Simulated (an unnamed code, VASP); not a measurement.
**Fe: VASP beside the unnamed code**

```
Fe
1.0
    -1.39710    1.39710    1.39710
     1.39710   -1.39710    1.39710
     1.39710    1.39710   -1.39710
Fe
1
Direct
  0.00000 0.00000 0.00000
```

Alike in both runs: task single point; functional PBE; k mesh 22 × 22 × 22; occupations gaussian, width 0.05 eV; no spin polarisation.

|  | VASP | unnamed code |
| --- | --- | --- |
| version | VASP 6.6.1 | unnamed code |
| potentials or method | VASP PAW PBE potentials, release 64 (Fe) | scalar-relativistic, plane waves, PAW |
| plane-wave cutoff (eV) | 520 | 420 |
| valence electrons in the cell | 8 | 16 |

VASP gave:

```
gap on the k mesh at the Fermi level (eV) : none
pressure (GPa)                            : -10.0
```

Q: Estimate the unnamed code's values.

A: gap on the k mesh at the Fermi level (eV): none; pressure (GPa): -9.7.

A gap of «none» marks a metal or a gap that the smearing closes. The functional is the same, so the differences come from potentials, cutoffs and numerics. The two sets of potentials don't hold the same shells in valence.

Caveats: the run has no spin polarisation. Spin polarisation is off, so any magnetic state and its effect on volume and gap are missing.

How long it took:

- unnamed code: 2.5 s of wall time on 1 thread of an Intel Xeon at 2.7 GHz, started by `dft run input.yaml --threads 1 --pin off --max-ram 2560MiB --backend cpu --events-out ev --progress --plain --runs-dir out`.

Each time is that of a single run on a host shared with other jobs, which can slow it. A time includes anything else that the run computed. The unnamed code was a development build. These times show the scale of the cost.
